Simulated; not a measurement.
# Mg3ZnO4: the cell at several levels of theory, part 2 of 3

Plane waves. Earlier steps stand in the parts before.

## Step 3: r2SCAN: cell and atoms

It starts from the cell of step 2.

input.yaml

```yaml
crystal:
  lattice:
    - [4.2755113937, 0.0, 0.0]
    - [0.0, 4.2755113937, 0.0]
    - [0.0, 0.0, 4.2755113937]
  atoms:
    - { symbol: Mg, position: [0.0, 0.5, 0.5] }
    - { symbol: Mg, position: [0.5, 0.0, 0.5] }
    - { symbol: Mg, position: [0.5, 0.5, 0.0] }
    - { symbol: Zn, position: [0.0, 0.0, 0.0] }
    - { symbol: O, position: [0.5, 0.0, 0.0] }
    - { symbol: O, position: [0.5, 0.5, 0.5] }
    - { symbol: O, position: [0.0, 0.0, 0.5] }
    - { symbol: O, position: [0.0, 0.5, 0.0] }
kpoints:
  mp_grid: { grid: [6, 6, 6] }
hamiltonian:
  xc: r2scan
scf:
  occupations: { method: fermi_dirac, width: 0.02 }
relax:
  f_tol: 0.005
  cell: {}
output:
  write_density: true
  write_potential: true
  elf: true
  volumetric_format: npy
```

Command:

```bash
> dft run input.yaml --threads 4 --pin off --max-ram 6451MiB --backend cpu --events-out ev --progress --plain --runs-dir out
```

Output:

```text
Warning: RAYON_NUM_THREADS=4 ignored (pool sized by the plan → 4); use --threads N
Engine: dft, x86_64-unknown-linux-gnu
Pseudopotentials: kind: paw
Pseudopotential: Mg, paw, valence charge 10, recommended cutoff 500 eV (meta_gga), Mg.paw
Pseudopotential: Zn, paw, valence charge 12, recommended cutoff 500 eV (meta_gga), Zn.paw
Pseudopotential: O, paw, valence charge 6, recommended cutoff 500 eV (meta_gga), O.paw
Functional definition: r2SCAN
  parameter k0 = 0.174
  parameter k1 = 0.065
  parameter a1 = 4.9479
  exchange = r2scan_x(k0 = k0, k1 = k1, a1 = a1)
  correlation = r2scan_c
Crystal: 8 atoms, lattice volume = 78.156 Å³
Basis set: ecut = 500 eV, 1935 PW (Γ), exchange–correlation on 128×128×128 points (64 copies of the dense FFT grid, shifted against one another)
Bands: 41, of which v1, the nominal top of the filled ones, is band 33 counted from 1 (32 counted from 0)
Symmetry: 48 space group operations
Space group: Pm-3m (ITA 221), of the structure as read, at distance tolerance 4.3e-5 Å
k-points: 20 of 216
Non-local potential: Mg, projectors of the file, l = 0: 3, l = 1: 2, l = 2: 1
Non-local potential: Zn, projectors of the file, l = 0: 2, l = 1: 2, l = 2: 3, l = 3: 1
Non-local potential: O, projectors of the file, l = 0: 2, l = 1: 2, l = 2: 1
PAW form: soft (Blöchl's): semilocal exchange-correlation on the pseudo side does not see the compensation charge
PAW frozen core: Mg, regenerated for the run's functional (the file was generated under x = pbe(κ = 0.804, μ = 0.2195149727645171), c = pbe(β = 0.06672455060314922))
PAW frozen core: Zn, regenerated for the run's functional (the file was generated under x = pbe(κ = 0.804, μ = 0.2195149727645171), c = pbe(β = 0.06672455060314922))
PAW frozen core: O, regenerated for the run's functional (the file was generated under x = pbe(κ = 0.804, μ = 0.2195149727645171), c = pbe(β = 0.06672455060314922))
PAW one-centre angular grid: Mg, 302 points (default); XC on 224 Gauss nodes
PAW one-centre angular grid: Zn, 590 points (default); XC on 261 of its mesh's 2673 points in the sphere
PAW one-centre angular grid: O, 302 points (default); XC on 160 Gauss nodes
Initial density: superposition of atomic densities (neutral atoms: chi_scale 0, normalization atom), corrected by the library's trained network
Initial wavefunctions: pseudopotential atomic-orbital guess
Functional: x = r2scan, c = r2scan; τ floored in thin density (d = 2e-4 eV/Å³)
SCF iter   1: F=—  HF=-11389.463989 eV  |F-HF|=—  |Δ(HF+E_count)|=         —  Δρ=1.50e-2  dr2=8.95e-2  dr2_τ=2.38e-1  ethr=1.77e-3  ⟨swp⟩=6.2  Hψ=3516  notcnv=0  defer=1
preconditioner: auto → Resta (q_TF=auto, 2.652 Å⁻¹)  ε∞=3.9  [insulator: Δε(μ)=2.890 eV  Ē_g=16.111 eV  σ=0.020 eV  W_gap=1.00  n_scr=26 (ndim 8)  ℏωp=27.2 eV  f_vac=0.000  D(μ)=0.00/eV (n_scr^D=0)  ε∞_Penn≈3.9]
SCF iter   2: F=—  HF=-11389.699841 eV  |F-HF|=—  |Δ(HF+E_count)|=   2.36e-1  Δρ=5.66e-3  dr2=1.80e-2  dr2_τ=9.28e-4  ethr=1.36e-4  ⟨swp⟩=2.5  Hψ=1574  notcnv=0  defer=52
SCF iter   3: F=—  HF=-11389.697633 eV  |F-HF|=—  |Δ(HF+E_count)|=   2.21e-3  Δρ=3.93e-3  dr2=5.38e-3  dr2_τ=4.38e-4  ethr=2.73e-5  ⟨swp⟩=2.0  Hψ=1214  notcnv=0  defer=52
SCF iter   4: F=—  HF=-11389.696900 eV  |F-HF|=—  |Δ(HF+E_count)|=   7.33e-4  Δρ=7.01e-4  dr2=2.19e-4  dr2_τ=3.85e-5  ethr=8.16e-6  ⟨swp⟩=2.0  Hψ=1246  notcnv=0  defer=52
SCF iter   5: F=—  HF=-11389.696922 eV  |F-HF|=—  |Δ(HF+E_count)|=   2.22e-5  Δρ=1.74e-4  dr2=1.27e-5  dr2_τ=1.57e-6  ethr=3.32e-7  ⟨swp⟩=2.1  Hψ=1053  notcnv=0  defer=52
SCF iter   6: F=—  HF=-11389.696935 eV  |F-HF|=—  |Δ(HF+E_count)|=   1.26e-5  Δρ=8.44e-5  dr2=3.76e-6  dr2_τ=6.58e-7  ethr=1.93e-8  ⟨swp⟩=2.0  Hψ=1185  notcnv=0  defer=52
SCF iter   7: F=—  HF=-11389.696934 eV  |F-HF|=—  |Δ(HF+E_count)|=   8.80e-7  Δρ=1.71e-5  dr2=1.60e-7  dr2_τ=3.04e-8  ethr=5.69e-9  ⟨swp⟩=2.0  Hψ=1148  notcnv=0  defer=52
SCF iter   8: F=-11389.696934 eV  HF=-11389.696934 eV  |F-HF|=6.95e-9  |Δ(HF+E_count)|=   8.84e-8  Δρ=4.19e-6  dr2=9.12e-9  dr2_τ=8.22e-10  ethr=1.52e-10  ⟨swp⟩=7.3  Hψ=4832  notcnv=0
SCF 1 converged in 8 iterations: F = -11389.696934 eV  dr2 = 9.12e-9
relax step   1: F+E_penalty+E_count = -11389.69693397 eV  Δ(F+E_penalty+E_count) = +0.000e0 eV  max|allowed force component| = 4.546e-29 eV/Å  Δτ_max = 0.0000 Å  P = -5.970 GPa  Ω = 78.156 Å³  (8 SCF iters, dr2 threshold 1.00e-7 eV, accepted)
Crystal: 8 atoms, lattice volume = 76.702 Å³
Initial density: handed on by an earlier stage of this run
Initial wavefunctions: those handed on with the density
iter 1 solved again at ethr=2.52e-6 eV; its pass at ethr=3.10e-3 eV (dr2=1.66e-3 eV) is discarded
SCF iter   1: F=—  HF=-11389.732046 eV  |F-HF|=—  |Δ(HF+E_count)|=         —  Δρ=1.72e-3  dr2=1.75e-3  dr2_τ=8.81e-3  ethr=2.52e-6  ⟨swp⟩=2.5  Hψ=3748  notcnv=0
preconditioner: auto → Resta (q_TF=auto, 2.661 Å⁻¹)  ε∞=3.9  [insulator: Δε(μ)=2.945 eV  Ē_g=16.176 eV  σ=0.020 eV  W_gap=1.00  n_scr=26 (ndim 8)  ℏωp=27.5 eV  f_vac=0.000  D(μ)=0.00/eV (n_scr^D=0)  ε∞_Penn≈3.9]
SCF iter   2: F=—  HF=-11389.738989 eV  |F-HF|=—  |Δ(HF+E_count)|=   6.94e-3  Δρ=7.89e-4  dr2=4.51e-4  dr2_τ=2.75e-5  ethr=2.52e-6  ⟨swp⟩=2.0  Hψ=1400  notcnv=0
SCF iter   3: F=—  HF=-11389.739060 eV  |F-HF|=—  |Δ(HF+E_count)|=   7.06e-5  Δρ=4.66e-4  dr2=1.10e-4  dr2_τ=1.26e-5  ethr=6.84e-7  ⟨swp⟩=2.0  Hψ=1255  notcnv=0
SCF iter   4: F=—  HF=-11389.739042 eV  |F-HF|=—  |Δ(HF+E_count)|=   1.76e-5  Δρ=1.73e-4  dr2=1.88e-5  dr2_τ=1.13e-6  ethr=1.67e-7  ⟨swp⟩=2.0  Hψ=1165  notcnv=0
SCF iter   5: F=—  HF=-11389.739047 eV  |F-HF|=—  |Δ(HF+E_count)|=   5.13e-6  Δρ=7.01e-5  dr2=3.55e-6  dr2_τ=3.02e-7  ethr=2.85e-8  ⟨swp⟩=2.0  Hψ=1149  notcnv=0
SCF iter   6: F=-11389.739047 eV  HF=-11389.739047 eV  |F-HF|=2.25e-7  |Δ(HF+E_count)|=   4.34e-7  Δρ=2.01e-5  dr2=3.49e-7  dr2_τ=2.78e-8  ethr=1.21e-9  ⟨swp⟩=8.0  Hψ=6230  notcnv=0
SCF 2 converged in 6 iterations: F = -11389.739047 eV  dr2 = 3.49e-7
relax step   2: F+E_penalty+E_count = -11389.73904658 eV  Δ(F+E_penalty+E_count) = -4.211e-2 eV  max|allowed force component| = 9.014e-30 eV/Å  Δτ_max = 0.0000 Å  P = -3.089 GPa  Ω = 76.702 Å³  energy of the carried Pulay correction = +7.887e-4 eV  (6 SCF iters, dr2 threshold 8.00e-7 eV, accepted)
Crystal: 8 atoms, lattice volume = 75.202 Å³
iter 1 solved again at ethr=3.06e-6 eV; its pass at ethr=3.10e-3 eV (dr2=2.02e-3 eV) is discarded
SCF iter   1: F=—  HF=-11389.745836 eV  |F-HF|=—  |Δ(HF+E_count)|=         —  Δρ=1.88e-3  dr2=2.04e-3  dr2_τ=9.93e-3  ethr=3.06e-6  ⟨swp⟩=2.0  Hψ=3821  notcnv=0
preconditioner: auto → Resta (q_TF=auto, 2.670 Å⁻¹)  ε∞=3.9  [insulator: Δε(μ)=3.056 eV  Ē_g=16.367 eV  σ=0.020 eV  W_gap=1.00  n_scr=26 (ndim 8)  ℏωp=27.8 eV  f_vac=0.000  D(μ)=0.00/eV (n_scr^D=0)  ε∞_Penn≈3.9]
SCF iter   2: F=—  HF=-11389.753603 eV  |F-HF|=—  |Δ(HF+E_count)|=   7.77e-3  Δρ=8.46e-4  dr2=5.10e-4  dr2_τ=3.21e-5  ethr=3.06e-6  ⟨swp⟩=2.0  Hψ=1400  notcnv=0
SCF iter   3: F=—  HF=-11389.753681 eV  |F-HF|=—  |Δ(HF+E_count)|=   7.77e-5  Δρ=4.93e-4  dr2=1.19e-4  dr2_τ=1.37e-5  ethr=7.72e-7  ⟨swp⟩=2.0  Hψ=1329  notcnv=0
SCF iter   4: F=—  HF=-11389.753661 eV  |F-HF|=—  |Δ(HF+E_count)|=   1.97e-5  Δρ=1.86e-4  dr2=2.10e-5  dr2_τ=1.29e-6  ethr=1.80e-7  ⟨swp⟩=2.0  Hψ=1156  notcnv=0
SCF iter   5: F=—  HF=-11389.753667 eV  |F-HF|=—  |Δ(HF+E_count)|=   5.57e-6  Δρ=7.58e-5  dr2=4.05e-6  dr2_τ=3.39e-7  ethr=3.18e-8  ⟨swp⟩=2.0  Hψ=1151  notcnv=0
SCF iter   6: F=-11389.753666 eV  HF=-11389.753666 eV  |F-HF|=2.18e-7  |Δ(HF+E_count)|=   4.64e-7  Δρ=2.04e-5  dr2=3.75e-7  dr2_τ=2.68e-8  ethr=1.21e-9  ⟨swp⟩=6.7  Hψ=5547  notcnv=0
SCF 3 converged in 6 iterations: F = -11389.753666 eV  dr2 = 3.75e-7
relax step   3: F+E_penalty+E_count = -11389.75366593 eV  Δ(F+E_penalty+E_count) = -1.462e-2 eV  max|allowed force component| = 1.134e-28 eV/Å  Δτ_max = 0.0000 Å  P = +0.199 GPa  Ω = 75.202 Å³  energy of the carried Pulay correction = +1.618e-3 eV  (6 SCF iters, dr2 threshold 8.00e-7 eV, accepted)
Crystal: 8 atoms, lattice volume = 75.291 Å³
iter 1 solved again at ethr=1.26e-8 eV; its pass at ethr=3.10e-3 eV (dr2=8.34e-6 eV) is discarded
SCF iter   1: F=—  HF=-11389.753641 eV  |F-HF|=—  |Δ(HF+E_count)|=         —  Δρ=1.18e-4  dr2=7.44e-6  dr2_τ=3.64e-5  ethr=1.26e-8  ⟨swp⟩=2.0  Hψ=3468  notcnv=0
preconditioner: auto → Resta (q_TF=auto, 2.669 Å⁻¹)  ε∞=3.9  [insulator: Δε(μ)=3.050 eV  Ē_g=16.336 eV  σ=0.020 eV  W_gap=1.00  n_scr=26 (ndim 8)  ℏωp=27.7 eV  f_vac=0.000  D(μ)=0.00/eV (n_scr^D=0)  ε∞_Penn≈3.9]
SCF iter   2: F=—  HF=-11389.753670 eV  |F-HF|=—  |Δ(HF+E_count)|=   2.91e-5  Δρ=5.00e-5  dr2=1.53e-6  dr2_τ=1.21e-7  ethr=1.13e-8  ⟨swp⟩=2.0  Hψ=1240  notcnv=0
SCF iter   3: F=—  HF=-11389.753670 eV  |F-HF|=—  |Δ(HF+E_count)|=   2.91e-7  Δρ=2.82e-5  dr2=3.45e-7  dr2_τ=4.82e-8  ethr=2.32e-9  ⟨swp⟩=2.0  Hψ=1221  notcnv=0
SCF iter   4: F=-11389.753670 eV  HF=-11389.753670 eV  |F-HF|=2.40e-8  |Δ(HF+E_count)|=   2.67e-8  Δρ=1.14e-5  dr2=5.18e-8  dr2_τ=5.20e-9  ethr=1.50e-10  ⟨swp⟩=8.0  Hψ=5021  notcnv=0
SCF 4 converged in 4 iterations: F = -11389.753670 eV  dr2 = 5.18e-8
relax step   4: F+E_penalty+E_count = -11389.75367010 eV  Δ(F+E_penalty+E_count) = -4.165e-6 eV  max|allowed force component| = 1.320e-29 eV/Å  Δτ_max = 0.0000 Å  P = -0.006 GPa  Ω = 75.291 Å³  energy of the carried Pulay correction = +1.568e-3 eV  (4 SCF iters, dr2 threshold 9.89e-8 eV, accepted)
Initial wavefunctions: pseudopotential atomic-orbital guess (no wavefunctions were taken with the density)
iter 1 solved again at ethr=1.62e-8 eV; its pass at ethr=3.10e-3 eV (dr2=1.07e-5 eV) is discarded
SCF iter   1: F=—  HF=-11389.751984 eV  |F-HF|=—  |Δ(HF+E_count)|=         —  Δρ=1.05e-4  dr2=9.80e-7  dr2_τ=3.01e-6  ethr=1.62e-8  ⟨swp⟩=3.4  Hψ=5987  notcnv=0
preconditioner: auto → Resta (q_TF=auto, 2.669 Å⁻¹)  ε∞=3.9  [insulator: Δε(μ)=3.051 eV  Ē_g=16.337 eV  σ=0.020 eV  W_gap=1.00  n_scr=26 (ndim 8)  ℏωp=27.7 eV  f_vac=0.000  D(μ)=0.00/eV (n_scr^D=0)  ε∞_Penn≈3.9]
SCF iter   2: F=—  HF=-11389.751984 eV  |F-HF|=—  |Δ(HF+E_count)|=   1.02e-7  Δρ=5.98e-5  dr2=5.04e-7  dr2_τ=2.34e-7  ethr=1.49e-9  ⟨swp⟩=2.0  Hψ=1218  notcnv=0
SCF iter   3: F=—  HF=-11389.751984 eV  |F-HF|=—  |Δ(HF+E_count)|=   5.10e-7  Δρ=1.36e-5  dr2=2.04e-8  dr2_τ=1.47e-8  ethr=7.64e-10  ⟨swp⟩=2.0  Hψ=1158  notcnv=0
SCF iter   4: F=—  HF=-11389.751984 eV  |F-HF|=—  |Δ(HF+E_count)|=   6.54e-9  Δρ=2.29e-6  dr2=2.33e-9  dr2_τ=4.71e-10  ethr=3.09e-11  ⟨swp⟩=2.0  Hψ=1240  notcnv=0
SCF iter   5: F=—  HF=-11389.751984 eV  |F-HF|=—  |Δ(HF+E_count)|=   1.87e-9  Δρ=1.07e-6  dr2=3.94e-10  dr2_τ=4.36e-11  ethr=3.53e-12  ⟨swp⟩=2.0  Hψ=1164  notcnv=0
SCF iter   6: F=-11389.751984 eV  HF=-11389.751984 eV  |F-HF|=1.27e-11  |Δ(HF+E_count)|=   1.00e-9  Δρ=3.27e-7  dr2=2.85e-11  dr2_τ=5.50e-12  ethr=1.00e-12  ⟨swp⟩=6.0  Hψ=3844  notcnv=0
SCF 5 converged in 6 iterations: F = -11389.751984 eV  dr2 = 2.85e-11
relax step   5: F+E_penalty+E_count = -11389.75198431 eV  Δ(F+E_penalty+E_count) = +1.686e-3 eV  max|allowed force component| = 1.602e-29 eV/Å  Δτ_max = 0.0000 Å  P = +0.010 GPa  Ω = 75.291 Å³  stress off target by 9.83e-3 GPa  SCF on the basis re-selected at this cell (its energy is not comparable with the rows above)  (6 SCF iters)
basis re-selected at this cell: Δ(F+E_penalty+E_count) = +1.686e-3 eV, ΔP = +0.016 GPa vs the last step (what re-selecting the basis moved, of the pressure what is left beyond the Pulay correction that the steps carried, after the strain that the cell walked since its last selection, with what the two solves' SCF thresholds leave and, on support functions, any second-order correction that the steps lacked; it is no measure of the basis error at this ecutwfc). This SCF's stress stands 9.83e-3 GPa from its target on what of the cell is left free (relax.cell.stress_tol is 5.00e-2 GPa) and its largest allowed force component is 1.60e-29 eV/Å (relax.f_tol is 5.00e-3 eV/Å): within both
SCF converged after 6 iterations
Free energy (F): -11389.751984 eV
Harris-Foulkes:  -11389.751984 eV  (|F-HF|=1.27e-11)
Internal energy: -11389.751984 eV  (E = F + TS)
E sigma→0 (E₀):  -11389.751984 eV
Fermi energy:    10.728045 eV
--- Per-component energies (eV) ---
  E_band       = -862.920663
  E_kinetic    = 1077.547168
  E_local      = -6533.651435  (includes V_loc(G=0)·N_el)
  E_nonlocal   = 1100.976055
  E_hartree    = 2378.389410
  E_xc         = -506.543392
  E_vxc        = -605.320563  (∫ρ·V_xc dr)
  E_paw        = -3384.864545  (= ΣΔE_a)
  E_vpaw       = -697.612140  (= ΣTr[D̂ρ^β])
  E_aug_tail   = 0.004004  (compensation charges beyond the density's cutoff)
  E_vtau       = 38.357551  (kinetic-family band-sum trace: ∫τ·v_τ [+ j·A + Jᵃ·Aᵃ] dr)
  E_ewald      = -5521.220243
  E_core_change = -0.389007  (= ΣΔE_core)
  E_smearing   = -0.000000  (= −TS)
  E_closure    = 0.000000  (closes the sum)
  Σ components = -11389.751984   (vs F -11389.751984, Δ=0.00e0)
--- Forces (eV/Å), atoms counted from 1 ---
  atom   1  Mg     0.00000000    -0.00000000     0.00000000
  atom   2  Mg     0.00000000    -0.00000000     0.00000000
  atom   3  Mg    -0.00000000     0.00000000     0.00000000
  atom   4  Zn     0.00000000     0.00000000    -0.00000000
  atom   5  O      0.00000000    -0.00000000     0.00000000
  atom   6  O      0.00000000    -0.00000000     0.00000000
  atom   7  O      0.00000000     0.00000000     0.00000000
  atom   8  O     -0.00000000    -0.00000000    -0.00000000
  max |Σ_I F_I| component: 4.21e-29 eV/Å
--- Stress (GPa, compression-positive) ---
        0.009827       0.000000      -0.000000
        0.000000       0.009827       0.000000
       -0.000000       0.000000       0.009827
  P = ⅓ Tr σ = 0.0098 GPa (0.098 kbar)
--- Band table (eV; the first three rows and the last of 20) ---
  k-point 0: bands = ["-66.9222", "-66.9144", "-66.9144", "-32.0611", "-32.0611", "-32.0611", "-32.0316", "-32.0316", "-32.0316", "-32.0125", "-32.0125", "-32.0125", "-10.2897", "-8.8354", "-8.8354", "-8.7033", "3.7790", "3.7790", "3.7790", "4.2505", "4.2505", "4.2505", "4.6658", "4.6658", "6.4637", "6.4637", "6.4637", "6.6075", "6.6075", "6.6075", "7.9364", "7.9364", "7.9364", "12.2253", "16.1807", "18.7571", "18.7571", "18.7571", "19.1016", "19.1016", "21.8830"]
  k-point 1: bands = ["-66.9217", "-66.9148", "-66.9144", "-32.0592", "-32.0592", "-32.0585", "-32.0322", "-32.0321", "-32.0321", "-32.0163", "-32.0138", "-32.0138", "-10.1896", "-8.9075", "-8.8204", "-8.7069", "3.5776", "3.7930", "3.7930", "4.2518", "4.3189", "4.3189", "4.6661", "4.7067", "6.3198", "6.3198", "6.5053", "6.5726", "6.6631", "6.6631", "7.4725", "7.8469", "7.8469", "12.9194", "16.5677", "18.9613", "19.0727", "19.0727", "19.1457", "19.5185", "21.7626"]
  k-point 2: bands = ["-66.9205", "-66.9160", "-66.9144", "-32.0549", "-32.0549", "-32.0509", "-32.0337", "-32.0337", "-32.0333", "-32.0264", "-32.0165", "-32.0165", "-9.9167", "-9.1604", "-8.7901", "-8.6787", "3.2014", "3.7961", "3.7961", "4.2542", "4.5544", "4.5544", "4.6666", "4.9588", "5.8951", "5.8951", "6.3077", "6.4146", "6.8929", "6.8929", "6.8954", "7.6208", "7.6208", "14.4063", "17.1731", "19.1526", "19.5485", "19.8001", "19.8001", "20.5594", "21.4304"]
  k-point 19: bands = ["-66.9169", "-66.9169", "-66.9169", "-32.0869", "-32.0623", "-32.0623", "-32.0623", "-32.0123", "-32.0123", "-32.0123", "-32.0119", "-32.0119", "-9.0180", "-9.0180", "-9.0180", "-8.8553", "2.3022", "2.7914", "2.7914", "2.7914", "3.1916", "3.1916", "5.0086", "5.0086", "5.0086", "7.2925", "7.2925", "7.2925", "7.5448", "7.5448", "7.5448", "9.1734", "9.1734", "16.2514", "16.2514", "16.2514", "16.8189", "19.5770", "21.8732", "21.8732", "21.8732"]
--- Relaxed structure (4 steps of the walk, 4 accepted, 1 SCFs on fresh bases) ---
  F+E_penalty+E_count = -11389.75198431 eV   max|allowed force component| = 1.602e-29 eV/Å   (the final SCF, on the basis selected at the relaxed cell)
  cell:  # Å, volume = 75.2913 Å³
    - [4.222615633636554, 5.444262902688397e-34, 1.283953296258157e-34]
    - [5.444262902688397e-34, 4.222615633636554, 0.0]
    - [1.283953296258157e-34, 0.0, 4.222615633636554]
  atoms:
    - { symbol: Mg, position: [-5.132148911169339e-38, 0.5, 0.5] }
    - { symbol: Mg, position: [0.5, 1.50298647205347e-37, 0.5] }
    - { symbol: Mg, position: [0.5, 0.5, 1.3563536450439857e-37] }
    - { symbol: Zn, position: [-5.132148939335538e-38, 1.8329103290746599e-38, -1.0997461994732284e-38] }
    - { symbol: O, position: [0.5, 3.665820659272015e-39, 1.8329103322847174e-38] }
    - { symbol: O, position: [0.5, 0.5, 0.5] }
    - { symbol: O, position: [-5.2054653411017085e-37, 2.089517777874761e-37, 0.5] }
    - { symbol: O, position: [-1.6862775047419898e-37, 0.5, 1.8329103322846774e-38] }
```

Wall time 31 s (4 threads of Intel Xeon at 2.50GHz (Skylake/Cascade Lake), shared host); peak memory 0.61 GiB.

Ionic steps:

| step | energy change (meV/atom) | largest force (eV/Å) | pressure (GPa) | volume (Å³/atom) |
| --- | --- | --- | --- | --- |
| 1 | 0.0 | 0.0000 | -5.97 | 9.770 |
| 2 | -5.3 | 0.0000 | -3.09 | 9.588 |
| 3 | -7.1 | 0.0000 | 0.20 | 9.400 |
| 4 | -7.1 | 0.0000 | -0.01 | 9.411 |
| 5 | -6.9 | 0.0000 | 0.01 | 9.411 |

Step 5 solves the same cell on a plane-wave basis chosen anew, so the energy can jump there without a move.

The table lists every geometry solved, with passes on a fresh basis, whose energies don't compare exactly with the rows above.

|  | before | after | change |
| --- | --- | --- | --- |
| a (Å) | 4.276 | 4.223 | -1.24 % |
| volume (Å³/atom) | 9.770 | 9.411 | -3.67 % |
| shortest distance (Å) | 2.138 | 2.111 | -1.24 % |
| space group | Pm-3m | Pm-3m | same |

Density in a lattice plane of the grid's cell (edges 4.22 and 4.22 Å, at 0.000 of the third edge), which holds Mg and Zn and O.

Ten even steps from '0' (0.12 e/Å³) to '9' (46.66 e/Å³):
```
641000000001110000000014
110000000000000000000001
000000000000000000000000
000000000000000000000000
000000000000000000000000
000000000000000000000000
000000000000000000000000
000000000001110000000000
110000000013431000000001
111000000025652000000011
110000000013431000000001
000000000001110000000000
000000000000000000000000
000000000000000000000000
000000000000000000000000
000000000000000000000000
000000000000000000000000
110000000000000000000001
641000000001110000000014
962000000011111000000026
```
Columns run along the first of these edges and rows up along the second, over one cell in 24 and 20 even steps from the bottom left corner. Atoms in the plane (fractional): Mg at (0.50, 0.50), Zn at (1.00, 1.00), O at (0.50, 0.00), O at (1.00, 0.50).

ELF in the same plane.

Values, 12 rows by 12 columns:
```
0.01 0.03 0.12 0.21 0.71 0.79 0.68 0.79 0.71 0.21 0.12 0.03
0.10 0.12 0.11 0.15 0.53 0.79 0.83 0.79 0.53 0.15 0.11 0.12
0.23 0.21 0.15 0.09 0.18 0.33 0.36 0.33 0.18 0.09 0.15 0.21
0.75 0.71 0.53 0.18 0.03 0.09 0.17 0.09 0.03 0.18 0.53 0.71
0.65 0.79 0.79 0.33 0.09 0.41 0.39 0.41 0.09 0.33 0.79 0.79
0.21 0.68 0.83 0.36 0.17 0.39 0.18 0.39 0.17 0.36 0.83 0.68
0.65 0.79 0.79 0.33 0.09 0.41 0.39 0.41 0.09 0.33 0.79 0.79
0.75 0.71 0.53 0.18 0.03 0.09 0.17 0.09 0.03 0.18 0.53 0.71
0.23 0.21 0.15 0.09 0.18 0.33 0.36 0.33 0.18 0.09 0.15 0.21
0.10 0.12 0.11 0.15 0.53 0.79 0.83 0.79 0.53 0.15 0.11 0.12
0.01 0.03 0.12 0.21 0.71 0.79 0.68 0.79 0.71 0.21 0.12 0.03
0.01 0.01 0.10 0.23 0.75 0.65 0.21 0.65 0.75 0.23 0.10 0.01
```
Columns run along the first of these edges and rows up along the second, over one cell in 12 and 12 even steps from the bottom left corner. Atoms in the plane (fractional): Mg at (0.50, 0.50), Zn at (1.00, 1.00), O at (0.50, 0.00), O at (1.00, 0.50).

Both are smooth fields of the valence electrons: close to the nuclei they are not physical.

The highest ELF values outside the cores: 0.83 in the shell around O, 0.6 Å from O; 0.83 on the O–Mg line, 0.8 Å from O.

[end of part 2 of 3]
